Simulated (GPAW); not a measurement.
# MgO (Fm-3m) in GPAW: further runs, part 2 of 2

GPAW 26.7.0.

## 3. Single point, LDA

Contents of run.py:

```python
from ase.io import read
from gpaw import PW
from gpaw.dft import DFT

atoms = read('MgO.cif')

dft = DFT(atoms,
          mode=PW(1600),
          xc='LDA',
          kpts={'size': (11, 11, 11), 'gamma': True},
          occupations={'name': 'fermi-dirac', 'width': 0.05},
          setups='hgh',
          nbands=-8,
          convergence={'density': 1e-05, 'energy': 1e-05},
          maxiter=150,
          txt='gpaw.txt')
print(f'Energy: {dft.calculate_energy():.6f} eV')
print('Forces (eV/A):')
print(dft.calculate_forces().round(4))
print('Stress (eV/A^3):', dft.calculate_stress().round(6))
dft.write_gpw_file('gs.gpw')
```

Contents of MgO.cif:

```cif
data_MgO
_cell_length_a 2.96560781
_cell_length_b 2.96560781
_cell_length_c 2.96560781
_cell_angle_alpha 60.00000000
_cell_angle_beta 60.00000000
_cell_angle_gamma 60.00000000
_space_group_name_H-M_alt 'P1'
_space_group_name_Hall 'P 1'
_space_group_IT_number 1
loop_
_space_group_symop_operation_xyz
'x,y,z'
loop_
_atom_site_label
_atom_site_type_symbol
_atom_site_symmetry_multiplicity
_atom_site_Wyckoff_symbol
_atom_site_fract_x
_atom_site_fract_y
_atom_site_fract_z
_atom_site_occupancy
Mg1 Mg 1 a 0.0000000000 0.0000000000 0.0000000000 1
O1 O 1 a 0.5000000000 0.5000000000 0.5000000000 1
```

Potentials or basis: HGH pseudopotentials, pw.

The run is started by

```
OMP_NUM_THREADS=1 python run.py
```

Run time: 31 s. Hardware: 1 thread of Arm Neoverse V1, shared host; peak memory 0.18 GiB.

The run converged. Its results:

- Free energy: -463.4922 eV
- Pressure: -39.0 GPa
- Band gap on the k mesh: 4.74 eV, direct

Levels at points of the mesh, in eV from the valence-band top:
```tsv
k point	band 1	band 2	band 3	band 4	band 5	band 6	band 7	band 8
(0.00, 0.00, 0.00)	-17.17	0.00	0.00	0.00	4.74	15.80	15.80	15.80
```

Caveat: the pressure on the cell as given is tens of GPa; HGH potentials are hard and often keep d shells in the core, so these values are rough.

## 4. Single point, LDA (volume scaled by 1.15)

Contents of run.py:

```python
from ase.io import read
from gpaw.dft import DFT

atoms = read('POSCAR')

dft = DFT(atoms,
          mode='lcao',
          h=0.16,
          basis='dzp',
          xc='LDA',
          kpts={'size': (11, 11, 11), 'gamma': True},
          occupations={'name': 'fermi-dirac', 'width': 0.05},
          convergence={'density': 1e-05, 'energy': 1e-05},
          maxiter=150,
          txt='gpaw.txt')
print(f'Energy: {dft.calculate_energy():.6f} eV')
print('Forces (eV/A):')
print(dft.calculate_forces().round(4))
dft.write_gpw_file('gs.gpw')
```

Contents of POSCAR:

```
MgO
1.0
    0.0000000000      2.1970064521      2.1970064521
    2.1970064521      0.0000000000      2.1970064521
    2.1970064521      2.1970064521      0.0000000000
Mg O
1 1
Direct
    0.0000000000      0.0000000000      0.0000000000
    0.5000000000      0.5000000000      0.5000000000
```

Potentials or basis: the program's PAW data sets (release 1.2.1) made for this functional, lcao:dzp.

The run is started by

```
OMP_NUM_THREADS=1 python run.py
```

Wall time 5.9 min (1 thread of Arm Neoverse V1, shared host); peak memory 0.16 GiB.

Results (log left out):

| Quantity | Value |
| --- | --- |
| Free energy | -12.5679 eV |
| Band gap on the k mesh | 3.45 eV, direct |

Levels at points of the mesh, in eV from the valence-band top:
```
           k point  band 6  band 7  band 8  band 9  band 10  band 11
(0.00, 0.00, 0.00)   -0.02   -0.02    0.00    3.45    21.70    21.70
```

Caveat: the real-space grid adds noise to forces; the basis of atomic orbitals isn't converged, which shifts pressures, moduli and gaps.

## 5. Single point, LDA

MgO.cif is that of step 3.

Potentials or basis: the program's PAW data sets (release 1.2.1) made for this functional, pw.

The run is started by

```
OMP_NUM_THREADS=1 gpaw run MgO.cif -p 'mode=PW(800),xc=LDA,kpts={size:(11,11,11),gamma:True},occupations={name:fermi-dirac,width:0.05},nbands=16,convergence={density:1e-05,energy:1e-05},maxiter=150,txt=gpaw.txt' --properties efs -w gs.gpw
```

Run time: 16 s. Hardware: 1 thread of Arm Neoverse V1, shared host; peak memory 0.15 GiB.

Results (log left out):

| Property | Result |
| --- | --- |
| Free energy | -13.5904 eV |
| Pressure | -3.7 GPa |
| Band gap on the k mesh | 4.80 eV, direct |

Levels at points of the mesh, in eV from the valence-band top:
```
           k point  band 6  band 7  band 8  band 9  band 10  band 11
(0.00, 0.00, 0.00)    0.00    0.00    0.00    4.80    15.63    15.63
```

## 6. Overview

```tsv
task	level	potentials or basis	cell	k mesh	cutoff (eV)	mesh off Gamma	maxiter	grid spacing	other keys	gap on the mesh (eV)	pressure (GPa)
electron localisation function	SOGGA	PAW data sets generated in the run's folder for this functional, pw	volume scaled by 1.04	9 × 9 × 9	800	yes	100	-	several, not listed	4.64	-3.5
single point	LDA	the program's PAW data sets (release 1.2.1) made for this functional, lcao:dzp	volume scaled by 1.15	11 × 11 × 11	-	-	150	0.16 Å	-	3.45	-
single point	LDA	the program's PAW data sets (release 1.2.1) made for this functional, pw	as given	11 × 11 × 11	800	-	150	-	-	4.80	-3.7
```

Alike in all rows: no spin polarisation; smearing fermi-dirac 0.05 eV.

Caveats: an odd mesh through Γ misses points on the zone boundary, where band edges often lie (some runs); the real-space grid adds noise to forces (some runs); the basis of atomic orbitals isn't converged, which shifts pressures, moduli and gaps (some runs).

Absolute energies hang on the potentials; compare differences alone.

## 7. Against experiment

Step 5. Measured gap of MgO: 7.83 eV (quoted in “Electronic structure of alkaline earth and post-transition metal oxides”, 2009, arxiv:0908.1581). This calculation gives 4.80 eV (-3.03 eV). The value is that of LDA, without temperature or zero-point motion. Semilocal functionals fall short of measured gaps as a rule. The cell is a database's relaxed one, not the measured one, which moves gaps too.
